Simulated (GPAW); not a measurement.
Input of a GPAW 26.7.0 run:

File run.py:

```python
from ase.dft.bandgap import bandgap
from ase.io import read, write
from ase.units import GPa
from gpaw import GPAW, PW

atoms = read('FeCu.xyz')
atoms.set_initial_magnetic_moments([0.6, 3.0])

calc = GPAW(mode=PW(600),
            xc='revPBE',
            kpts={'size': (8, 8, 5), 'gamma': True},
            occupations={'name': 'fermi-dirac', 'width': 0.05},
            nbands=21,
            convergence={'density': 1e-05, 'energy': 1e-05},
            maxiter=150,
            txt='gpaw.txt')
atoms.calc = calc
energy = atoms.get_potential_energy()
forces = atoms.get_forces()
stress = atoms.get_stress()
calc.write('gs.gpw')
write('result.traj', atoms)
print(f'Energy: {energy:.6f} eV')
print('Forces (eV/A):')
print(forces.round(4))
print('Stress (GPa):', (stress / GPa).round(3))
print('Moments:', calc.get_magnetic_moments().round(3))
print('Fermi level:', round(calc.get_fermi_level(), 4), 'eV')
print(f'Gap: {bandgap(calc)[0]:.4f} eV, direct: {bandgap(calc, direct=True)[0]:.4f} eV')

path = atoms.cell.bandpath('GXSRAZGYX1A1TY,ZT', npoints=100, eps=1e-4)
bs_calc = calc.fixed_density(kpts=path, symmetry='off', nbands=31,
                             convergence={'bands': 'CBM+6.0', 'eigenstates': 1e-6}, txt='bands.txt')
bs = bs_calc.band_structure()
bs.write('bs.json')
print(f'Gap on the path: {bandgap(bs_calc)[0]:.4f} eV')
```

Contents of FeCu.xyz:

```xyz
2
Lattice="1.4382720000 -1.9879340000 0.0000000000 1.4382720000 1.9879340000 0.0000000000 0.0000000000 0.0000000000 4.1381350000" Properties=species:S:1:pos:R:3 pbc="T T T"
Cu     1.4382720000      0.0000000000      2.0690675000
Fe     0.0000000000      0.0000000000      0.0000000000
```

Potentials or basis: the program's PAW data sets (release 1.2.1) made for this functional, pw.

Run with:

```sh
$ OMP_NUM_THREADS=1 python run.py
```

Task: Estimate the band gap along the path.

Result: None (metal or under the smearing width).

Task: Predict the pressure.

Result: 7.1 GPa.

Task: What does it give for the site moments?

Result: Cu +0.08; Fe +2.54 μB.

Task: Predict the net moment.

Result: 2.60 μB per cell.

Levels at the corners of the path, in eV from the Fermi level:
Spin up:
```
point  band 7  band 8  band 9  band 10  band 11  band 12  band 13
    Γ   -2.33   -2.29   -1.35    -1.35    -0.95    -0.68     5.03
    X   -1.88   -1.86   -1.30    -1.28     2.90     3.68     6.13
    S   -2.47   -2.20   -1.52    -1.02     0.42     1.62     9.01
    R   -1.69   -1.38   -1.19    -0.58    -0.41    -0.09     4.83
    A   -1.98   -1.94   -1.38    -0.90     5.37     5.42     6.15
    Z   -2.59   -2.44   -2.33    -1.59    -1.41    -1.38    13.13
    Γ   -2.33   -2.29   -1.35    -1.35    -0.95    -0.68     5.03
    Y   -1.65   -1.29   -1.04     0.02     0.14     5.82     8.52
   X1   -1.88   -1.86   -1.30    -1.28     2.90     3.68     6.13
   A1   -1.98   -1.94   -1.38    -0.90     5.37     5.42     6.15
    T   -2.46   -1.74   -1.64     0.14     3.92     4.18     5.67
    Y   -1.65   -1.29   -1.04     0.02     0.14     5.82     8.52
    Z   -2.59   -2.44   -2.33    -1.59    -1.41    -1.38    13.13
    T   -2.46   -1.74   -1.64     0.14     3.92     4.18     5.67
```
Spin down:
```
point  band 4  band 5  band 6  band 7  band 8  band 9  band 10  band 11  band 12  band 13
    Γ   -2.64   -2.46   -2.19   -1.46   -1.12   -0.63     1.51     1.58     1.81     6.05
    X   -3.51   -2.63   -0.84    0.06    0.11    0.26     0.70     3.65     4.28     6.93
    S   -3.28   -2.33   -2.09   -1.82   -1.44    0.52     1.46     1.89     3.43     9.27
    R   -2.68   -2.14   -1.52   -0.62   -0.55   -0.04     1.26     1.56     2.02     5.69
    A   -2.94   -2.90   -1.98   -0.69   -0.39    0.88     0.97     5.67     5.95     6.89
    Z   -3.38   -2.44   -2.33   -2.20   -1.20   -0.92     1.13     1.52     1.77    13.33
    Γ   -2.64   -2.46   -2.19   -1.46   -1.12   -0.63     1.51     1.58     1.81     6.05
    Y   -3.38   -1.53   -1.00   -0.01    0.10    0.87     0.97     2.47     6.74     8.60
   X1   -3.51   -2.63   -0.84    0.06    0.11    0.26     0.70     3.65     4.28     6.93
   A1   -2.94   -2.90   -1.98   -0.69   -0.39    0.88     0.97     5.67     5.95     6.89
    T   -2.58   -2.57   -2.13   -1.53   -0.01    0.69     2.47     4.46     4.75     5.75
    Y   -3.38   -1.53   -1.00   -0.01    0.10    0.87     0.97     2.47     6.74     8.60
    Z   -3.38   -2.44   -2.33   -2.20   -1.20   -0.92     1.13     1.52     1.77    13.33
    T   -2.58   -2.57   -2.13   -1.53   -0.01    0.69     2.47     4.46     4.75     5.75
```

Caveat: with these Cu and Au data sets, volumes or pressures lay over 1.5 % or 2 GPa off other programs in two to four cells of ten.

Run time: the revPBE band structure behind this (2 atoms in its input) took 1.7 min of wall time on one thread of Arm Neoverse V1. The host was shared with other jobs, which can slow a run.
